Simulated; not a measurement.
TiZn:

```xyz
2
Lattice="3.1237 0.0000 0.0000 0.0000 3.1237 0.0000 0.0000 0.0000 3.1237" Properties=species:S:1:pos:R:3 pbc="T T T"
Zn    0.0000    0.0000    0.0000
Ti    1.5619    1.5619    1.5619
```

The cell comes from a database or a generator and needn't be the stable form of this composition.

| Property | Result |
| --- | --- |
| Program | unnamed code |
| Task | relaxation of cell and atoms |
| Functional | r2SCAN |
| Potentials or basis | all-electron LAPW, scalar-relativistic |
| Basis error allowed | 0.001 eV/atom |
| k mesh | 9 × 9 × 9 |
| Occupations | fermi-dirac, width 0.05 eV |
| Spin | no spin polarisation |
| Hubbard terms | Ti d U = 4 eV |

At the start: volume 15.24 Å³/atom.

**Question.** How do energy, volume and symmetry change on relaxing?

**Answer.** Over 5 steps the energy falls by 17.3 meV/atom and the volume is 16.18 Å³/atom (+6.2 %); space group Pm-3m (No. 221, to 0.05 Å).

Step by step:
| step | energy change (eV) | largest force (eV/Å) | volume (Å³) |
| --- | --- | --- | --- |
| 1 | 0.0000 | 0.0000 | 30.48 |
| 2 | -0.0343 | 0.0000 | 32.53 |
| 3 | -0.0346 | 0.0000 | 32.39 |
| 4 | -0.0346 | 0.0000 | 32.36 |
| 5 | -0.0346 | 0.0000 | 32.36 |

Final structure:
```yaml
crystal:
  lattice:
    - [3.18680, 0.00000, 0.00000]
    - [0.00000, 3.18680, 0.00000]
    - [0.00000, 0.00000, 3.18680]
  atoms:
    - { symbol: Zn, position: [0.00000, 0.00000, 0.00000] }
    - { symbol: Ti, position: [0.50000, 0.50000, 0.50000] }
```

Caveat: U is the effective U less J, on atomic orbitals that reach past the spheres; U without spin polarisation on a metal has little footing; the U is typed as a test and isn't derived for this compound.

The r2SCAN+U cell relaxation behind this (2 atoms in its input) needed 47 s of wall time on one thread of Arm Neoverse V2, with a peak memory of 0.4 GiB. Launch command: `dft run input.yaml --threads 1 --pin off --max-ram 3072MiB --backend cpu --events-out ev --progress --plain --runs-dir out`. The host was shared, and the program was a development build.
